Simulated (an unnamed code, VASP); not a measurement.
This is a calculation of CoH for the unnamed code.

The input input.yaml:

```yaml
crystal:
  lattice:
    - [0.0, 1.8305924668, 1.8305924668]
    - [1.8305924668, 0.0, 1.8305924668]
    - [1.8305924668, 1.8305924668, 0.0]
  atoms:
    - { symbol: Co, position: [0.0, 0.0, 0.0], spin: 2.0 }
    - { symbol: H, position: [0.5, 0.5, 0.5] }
hamiltonian:
  xc: pbe
  pseudopotentials: { kind: paw }
magnetization:
  spin_polarized: true
kpoints:
  mp_grid: { grid: [12, 12, 12] }
scf:
  occupations: { method: fermi_dirac, width: 0.05 }
output:
  forces: true
  stress: true
  eigenvalues: true
```

Potentials or basis: unnamed-code PAW.

Command:

```bash
$ dft run input.yaml --threads 2 --pin off --max-ram 5120MiB --backend cpu --events-out ev --progress --plain --runs-dir out
```

Question: Translate it to VASP 6.6.1. Potentials there: VASP PAW PBE potentials, release 64 (Co, H).

Answer: As run (the cutoff follows the program's own potentials):

Contents of INCAR:

```
SYSTEM = CoH
PREC = Accurate ; ENCUT = 520
EDIFF = 1E-7 ; ISMEAR = -1
SIGMA = 0.05 ; LREAL = .False.
LASPH = .True. ; NELM = 120
ALGO = Normal ; ISIF = 2
LWAVE = .False. ; LCHARG = .False.
ISPIN = 2 ; MAGMOM = 2 0
LORBIT = 11 ; LMAXMIX = 4
GGA = PE ; NBANDS = 16
```

File KPOINTS:

```
Automatic mesh
0
Gamma
  12 12 12
  0 0 0
```

File POSCAR:

```
CoH
1.0
    0.0000000000      1.8305924668      1.8305924668
    1.8305924668      0.0000000000      1.8305924668
    1.8305924668      1.8305924668      0.0000000000
Co H
1 1
Direct
    0.0000000000      0.0000000000      0.0000000000
    0.5000000000      0.5000000000      0.5000000000
```

Potentials or basis: VASP PAW PBE potentials, release 64 (Co, H).

Command:

```sh
$ cat potpaw_PBE.64/Co/POTCAR potpaw_PBE.64/H/POTCAR > POTCAR
$ mpirun -np 1 vasp_std > vasp.out
```

Both were run:

|  | VASP | unnamed code | unnamed code less VASP |
| --- | --- | --- | --- |
| gap on the k mesh at the Fermi level (eV) | none | none | - |
| pressure (GPa) | 7.1 | 7.5 | +0.43 |
| net moment per atom (μB) | 0.57 | 0.58 | +0.003 |
| size of the moment on the site where the two differ most (μB) | 1.18 | 1.14 | -0.035 |

Site moments also hang on the region over which each program counts them. A gap of «none» marks a metal or a gap that the smearing closes. The two sets of potentials don't hold the same shells in valence.

Caveats: the pressure holds a Pulay correction of +0.3 GPa for the finite cutoff (unnamed code).

Cost of the runs:

|  | unnamed code | VASP |
| --- | --- | --- |
| wall time | 1.3 s | not given |
| run on | 2 threads | 1 core |
| processor | Arm Neoverse V2 | AMD EPYC 9R45 (Zen 5) |
| launch command | `dft run input.yaml --threads 2 --pin off --max-ram 5120MiB --backend cpu --events-out ev --progress --plain --runs-dir out` | `mpirun -np 1 vasp_std > vasp.out` |

Each run was timed once on a host shared with other jobs, which can slow it. A time includes anything else that the run computed. The unnamed code was a development build. These times show the scale of the cost.
